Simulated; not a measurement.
## MgCl₂: checking dH/dP = V

Level of theory: DFT PBE, scalar-relativistic, plane waves, PAW. (420 eV cutoff, 9×9×4 k-mesh, Gaussian smearing of 0.02 eV, no spin polarisation)

Reference structure (relaxed):

```
CELL_PARAMETERS angstrom
3.67485 0.00000 0.00000
-1.83743 3.18252 0.00000
0.00000 0.00000 6.79984
ATOMIC_POSITIONS crystal
Mg 0.00000 0.00000 0.00000
Cl 0.33333 0.66667 0.20186
Cl 0.66667 0.33333 0.79814
```

Cell and atoms were relaxed at each target pressure within the start's symmetry (P-3m1), at zero temperature; other phases can be more stable under pressure. H = E + PV with P the target; E is the free energy at the smearing used, whose derivative the pressure is, per atom and counted from zero pressure. The mesh named is that at zero pressure; some other pressures ran on another.

```
P (GPa) V (Å³/atom) E − E0 (meV) H − H0 (meV)
      0       26.509           0.0           0.0
      3       21.184          28.9         425.5
      8       18.972         100.3        1047.6
     15       17.288         218.1        1836.6
     30       15.211         500.1        3348.3
     60       13.000        1098.6        5967.1
```

Task: Thermodynamics gives dH/dP = V along a relaxed path. Integrate V over P by the trapezoid rule and compare with the computed enthalpies.

Result: With 1 eV/Å³ = 160.22 GPa, each step adds the mean volume times ΔP / 160.22:
| P (GPa) | ∫V dP (meV) | H − H0 (meV) | difference (meV) |
| --- | --- | --- | --- |
| 3 | 446.5 | 425.5 | 21.0 |
| 8 | 1073.1 | 1047.6 | 25.5 |
| 15 | 1865.2 | 1836.6 | 28.6 |
| 30 | 3386.5 | 3348.3 | 38.2 |
| 60 | 6027.8 | 5967.1 | 60.7 |

V(P) curves upward, so the trapezoid rule runs high; integrating a smooth curve through the same points puts that excess at about 62.2 meV at 60 GPa, against the 60.7 meV found.

Task: At 60 GPa, how much of the enthalpy change is stored energy and how much is the PV term?

Result: E rises by 1099 meV/atom and PV is 60 × 13.000 / 160.22 = 4869 meV/atom, so PV makes 82 % of ΔH. So between rival structures at high pressure a small difference in volume can outweigh the difference in energy: 1 % of this volume is worth 48.7 meV/atom at this pressure.

Task: What bulk modulus do the lowest pressures give, and how is the compression shared among the axes?

Result: From the pressures that the runs reached, 0.00 GPa (26.509 Å³) and 2.98 GPa (21.184 Å³), B = −ΔP/Δln V = 2.98 / 0.2242 = 13 GPa, a mean over that range. Where layers or molecules are held by dispersion forces, this functional describes the zero-pressure volume and B poorly. The linear compressibilities −Δln(length)/ΔP are 7.32 along a, 7.32 along b, 60.54 along c (in TPa⁻¹). With fixed angles they add up to 1/B: 75.19 against 75.19. Softest: c, at 81 % of the volume change per axis.

Task: The gap is 5.661 eV at 0.00 GPa and 5.559 eV at 2.98 GPa. What pressure coefficient and volume deformation potential follow?

Result: dE_g/dP = -34.3 meV/GPa, and a_V = dE_g/d ln V = −B dE_g/dP = 0.46 eV. A gap that closes or barely moves under pressure is usual where the conduction edge lies away from the zone centre, has d character, or where the bands broaden faster than they shift. If the edges move to other points of the zone within the range, this is a mean of two slopes. Gaps are Kohn–Sham gaps over the whole zone.

This form isn't the usual stable structure of the compound.

Timing: 12 of the runs behind this (inputs of 3 atoms) needed 4 to 19 s of wall time each (median 5.9 s), on one thread (processor not recorded). Of these: PBE cell relaxation, 5.9 s. The program was a development build.
